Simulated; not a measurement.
## O on a N site in GaN

Computed with an electronic-structure code, DFT LDA, scalar-relativistic, plane waves, PAW. (420 eV cutoff, 2×2×2 k-mesh, shifted by half a step, Gaussian smearing of 0.01 eV, collinear spin in charge 0 alone)

Host crystal, relaxed:

```
Ga N
1.0
     3.15180    0.00000    0.00000
    -1.57590    2.72954    0.00000
     0.00000    0.00000    5.13848
Ga N
2 2
Direct
  0.66667 0.33333 0.49930
  0.33333 0.66667 0.99930
  0.66667 0.33333 0.87570
  0.33333 0.66667 0.37570
```

Supercell of 36 atoms, rows in host cell vectors: 1 -1 1; 1 2 1; -2 -1 1. Atoms relax at the host's cell from a start displaced at random by 0.06 Å near the defect, so other minima may exist. The cell is small, so energies carry finite-size errors of tenths of an eV. The host's Kohn–Sham gap is 2.13 eV. Charged cells are corrected for image charges with the computed static dielectric tensor (mean 10.0) and aligned with the host's potential at far atoms (alignment terms reach 0.05 eV). No band-filling term is added, and the Fermi level counts from the host's valence band top.

Defect: O on a N site at (0.667, 0.333, 0.876) of the host cell.

Does the neutral defect carry a moment, and how do its surroundings relax?

It changes the cell's moment by 0.50 μB (a fraction, from partly filled bands). The nearest neighbours before are 4 Ga at 1.93 Å; after relaxation the atoms near the site are 4 Ga at 1.99 Å; the largest move is 0.07 Å.

Charges +1, 0 were computed. Which is stable where in the gap?

Among the charges computed the stable one is +1 at the valence band top and stays so across the gap. In charge 0 the extra carrier would gain by moving to a band edge of the host, so it isn't bound in the gap. In charge 0 the cell has partly filled bands: a level of the defect may be part filled, the carrier may sit in the host's bands, or levels may cross between the k points, so transitions that involve it are doubtful. Levels between neighbouring charges: (+1/0) 2.89 eV.

Cost: 3 runs of about 30 core-minutes in all, on AMD EPYC (Zen 3) (shared hosts).